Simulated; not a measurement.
## CaO with Co replacing Ca: field gradients at two levels of theory

Cell: a supercell of CaO (rock salt type, Fm-3m) built from an entry of the Crystallography Open Database (COD), with the ions relaxed around the defect (PBE).

```xyz
54
Lattice="0.0000 7.2195 7.2195 7.2195 0.0000 7.2195 7.2195 7.2195 0.0000" Properties=species:S:1:pos:R:3 pbc="T T T"
Co    0.0084    0.0084    0.0084
Ca    2.3841    2.3841    0.0015
Ca    4.8403    4.8403    0.0015
Ca    2.3841    0.0015    2.3841
Ca    4.8136    2.4086    2.4086
Ca    7.2210    4.8384    2.3824
Ca    4.8403    0.0015    4.8403
Ca    7.2210    2.3824    4.8384
Ca    9.6283    4.8135    4.8135
Ca    0.0015    2.3841    2.3841
Ca    2.4086    4.8136    2.4086
Ca    4.8384    7.2210    2.3824
Ca    2.4086    2.4086    4.8136
Ca    4.8134    4.8134    4.8134
Ca    7.2206    7.2206    4.8157
Ca    4.8384    2.3824    7.2210
Ca    7.2206    4.8157    7.2206
Ca    9.6261    7.2206    7.2206
Ca    0.0015    4.8403    4.8403
Ca    2.3824    7.2210    4.8384
Ca    4.8135    9.6283    4.8135
Ca    2.3824    4.8384    7.2210
Ca    4.8157    7.2206    7.2206
Ca    7.2206    9.6261    7.2206
Ca    4.8135    4.8135    9.6283
Ca    7.2206    7.2206    9.6261
Ca    9.6279    9.6279    9.6279
O     2.4062    2.4062    2.4062
O     4.8163    4.8163    2.4059
O     7.2212    7.2212    2.3274
O     4.8163    2.4059    4.8163
O     7.2210    4.8194    4.8194
O     9.6213    7.2208    4.8191
O     7.2212    2.3274    7.2212
O     9.6213    4.8191    7.2208
O    12.1063    7.2214    7.2214
O     2.4059    4.8163    4.8163
O     4.8194    7.2210    4.8194
O     7.2208    9.6213    4.8191
O     4.8194    4.8194    7.2210
O     7.2194    7.2194    7.2194
O     9.6216    9.6216    7.2206
O     7.2208    4.8191    9.6213
O     9.6216    7.2206    9.6216
O    12.0357    9.6256    9.6256
O     2.3274    7.2212    7.2212
O     4.8191    9.6213    7.2208
O     7.2214   12.1063    7.2214
O     4.8191    7.2208    9.6213
O     7.2206    9.6216    9.6216
O     9.6256   12.0357    9.6256
O     7.2214    7.2214   12.1063
O     9.6256    9.6256   12.0357
O    12.0359   12.0359   12.0359
```

Sites (sets of like atoms) are named by element and the number of their first atom in this list.

First run. Computed with an electronic-structure code: DFT, PBE, plane waves and PAW, scalar-relativistic, collinear spin, 420 eV cutoff, Γ-centred 2×2×2 k-points, Fermi–Dirac smearing 0.01 eV. Start moments as typed (μB): 3 on each Co, none on the rest.

| site | atom | V_zz (10²¹ V/m²) | η | m (μB) |
| --- | --- | --- | --- | --- |
| Co | 1 | -7.35 | 0.00 | 2.52 |
| Ca2 | 2 | 0.55 | 0.62 | 0.00 |
| Ca3 | 3 | 0.53 | 0.57 | 0.00 |
| Ca15 | 15 | 1.31 | 0.00 | 0.00 |
| Ca18 | 18 | 1.25 | 0.00 | 0.00 |
| O28 | 28 | -0.078 | 0.00 | 0.00 |
| O31 | 31 | -0.066 | 0.09 | 0.00 |
| O30 | 30 | 4.21 | 0.11 | 0.07 |
| O38 | 38 | 0.31 | 0.38 | 0.00 |
| O33 | 33 | 0.31 | 0.39 | 0.00 |
| O35 | 35 | 0.31 | 0.39 | 0.00 |
| O36 | 36 | 4.14 | 0.11 | 0.06 |
| O44 | 44 | 0.30 | 0.42 | 0.00 |
| O51 | 51 | -0.067 | 0.07 | 0.00 |

Second run. The same atoms and settings, except that a Hubbard term is added (U = 3.4 eV on Co d).

Question: What does the second run give?

Answer: 

| site | atom | V_zz | η | change of V_zz | m (μB) |
| --- | --- | --- | --- | --- | --- |
| Co | 1 | 9.48 | 0.00 | – | 2.64 |
| Ca2 | 2 | 0.54 | 0.67 | -0.01 | 0.00 |
| Ca3 | 3 | 0.52 | 0.61 | -0.01 | 0.00 |
| Ca15 | 15 | 1.28 | 0.00 | -0.03 | 0.00 |
| Ca18 | 18 | 1.21 | 0.00 | -0.04 | 0.00 |
| O28 | 28 | -0.060 | 0.14 | +0.02 | 0.00 |
| O31 | 31 | -0.044 | 0.01 | +0.02 | 0.00 |
| O30 | 30 | 3.96 | 0.12 | -0.25 | 0.04 |
| O38 | 38 | 0.29 | 0.40 | -0.02 | 0.00 |
| O33 | 33 | 0.29 | 0.42 | -0.02 | 0.00 |
| O35 | 35 | 0.28 | 0.42 | -0.03 | 0.00 |
| O36 | 36 | 3.88 | 0.11 | -0.26 | 0.04 |
| O44 | 44 | 0.27 | 0.44 | -0.03 | 0.00 |
| O51 | 51 | -0.044 | 0.05 | +0.02 | 0.00 |

The largest change of V_zz along a kept axis is on O36, from 4.14 to 3.88. The whole tensor moves most on Co, by 8.67 along its most changed direction. In per cent, |V_zz| changes by -6 on O (all sites that start above 2, bar those whose gradient vanishes or changes sign or whose main axis turns by over 40°). On Co the largest principal value lies along another axis in the second run, so the two V_zz can't be compared directly. The table leaves out 10 of the 24 sites, with |V_zz| up to 0.54; their tensors move by 0.02 at most along any direction. The statements above cover all sites. The first run finds no gap above 0.1 eV, the second does.

The defect repeats with the cell of 54 atoms, so it feels its images: sites between two images don't show the values beside a lone defect, and zeros or small values of η there can come from the images' arrangement. With these PAW files V_zz is typically within 2 to 3 % of all-electron values, but misses above 10 % occur on Co.
For the first run: The centre was started off its lattice site, so that it could distort. The defect cell has no gap above 0.1 eV on its mesh, so the values can hang on the smearing and the k-mesh.
For the second run: The electronic state that the run reached has lower symmetry than the atoms (orbital or charge order), so like atoms can differ and cubic sites can carry a gradient. The program's search for a state of lower symmetry left a warning, so such a state may lie lower. The program didn't check the stability of this electronic state in full, so a lower one may lie near.

Of two timed runs behind this (inputs of 54 atoms), the shorter took 6.2 min of wall time and the longer 43 min, on 4 threads of Arm Neoverse V2. Launch command: `dft run input.yaml --threads 4 --pin off --max-ram 10240MiB --backend cpu --events-out ev --progress --plain --runs-dir out`. The hosts were shared with other jobs. The program was a development build.
